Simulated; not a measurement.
**SbPd: hydrostatic pressure series**

Method: DFT r2SCAN, scalar-relativistic, plane waves, PAW. (500 eV cutoff, 12×12×8 k-mesh, Gaussian smearing of 0.10 eV, no spin polarisation)

Starting point, cell and atoms relaxed:

```
Sb Pd
1.0
     4.10977    0.00000    0.00000
    -2.05489    3.55917    0.00000
     0.00000    0.00000    5.63753
Sb Pd
2 2
Cartesian
  0.0000 2.3728 1.4094
  2.0549 1.1864 4.2281
  0.0000 0.0000 0.0000
  0.0000 0.0000 2.8188
```

Cell and atoms are relaxed at each pressure within the symmetry of the start, at zero temperature, so transitions that lower the symmetry aren't seen. The k-mesh given is that at zero pressure and may differ at others.

Question: Give the structure at 5 GPa.

Answer:
```
Sb Pd
1.0
     4.05739    0.00000    0.00000
    -2.02870    3.51380    0.00000
     0.00000    0.00000    5.56155
Sb Pd
2 2
Cartesian
  0.0000 2.3425 1.3904
  2.0287 1.1713 4.1712
  0.0000 0.0000 0.0000
  0.0000 0.0000 2.7808
```
Symmetry: P6_3/mmc, No. 194, hexagonal system. The conventional cell has a = 4.057 Å, b = 4.057 Å, c = 5.562 Å, α = 90.00°, β = 90.00°, γ = 120.00°. Sb (site symmetry -6m2) has 6 Pd at 2.72 Å as nearest neighbours. Pd (site symmetry -3m) is surrounded by 6 Sb at 2.72 Å and 2 Pd at 2.78 Å.

Run times: 7 of the runs behind this (inputs of 4 atoms) needed 2.1 to 3.8 min of wall time each (median 2.9 min), on one thread of Arm Neoverse V1. Among them: r2SCAN cell relaxation, 3.8 min. The hosts were shared, so the times are rough. The program was a development build.
